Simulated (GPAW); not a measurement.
A run of GPAW 26.7.0:

File run.py:

```python
from ase import Atoms
from ase.calculators.mixing import SumCalculator
from ase.filters import FrechetCellFilter
from ase.io import write
from ase.optimize import BFGS
from dftd3.ase import DFTD3
from gpaw import GPAW, PW

atoms = Atoms(['Cs', 'I'],
              cell=[[4.5667, 0.0, 0.0],
                    [0.0, 4.5667, 0.0],
                    [0.0, 0.0, 4.5667]],
              scaled_positions=[[0.0, 0.0, 0.0],
                                [0.5, 0.5, 0.5]],
              pbc=True)

calc = GPAW(mode=PW(600),
            xc='PBE',
            kpts={'size': (6, 6, 6), 'gamma': True},
            occupations={'name': 'fermi-dirac', 'width': 0.05},
            nbands=16,
            convergence={'density': 1e-05, 'forces': 0.0001},
            maxiter=150,
            txt='gpaw.txt')
atoms.calc = SumCalculator([calc, DFTD3(method='pbe', damping='d3zero')])
opt = BFGS(FrechetCellFilter(atoms), trajectory='relax.traj', logfile='-')
done = opt.run(fmax=0.02, steps=60)
calc.write('gs.gpw')
write('result.traj', atoms)
print('Converged:', done)
print('Cell:', atoms.cell.cellpar().round(4))
print('Volume:', round(atoms.get_volume(), 4))
print(atoms.get_scaled_positions().round(5))
```

Potentials or basis: GPAW PAW data sets (gpaw-data 1.2.1), pw.

Run with:

```console
$ OMP_NUM_THREADS=1 python run.py
```

Hardware: 1 thread of Intel(R) Xeon(R) 6975P-C (Granite Rapids) (shared host).

**Question.** Estimate the wall time of this run.

**Answer.** Wall time 27 s on 1 thread of Intel(R) Xeon(R) 6975P-C (Granite Rapids) (shared host), peak memory 0.21 GiB. Counts: scf iterations 29, plane waves 3191, bands 16, k points 20, ion steps 3.
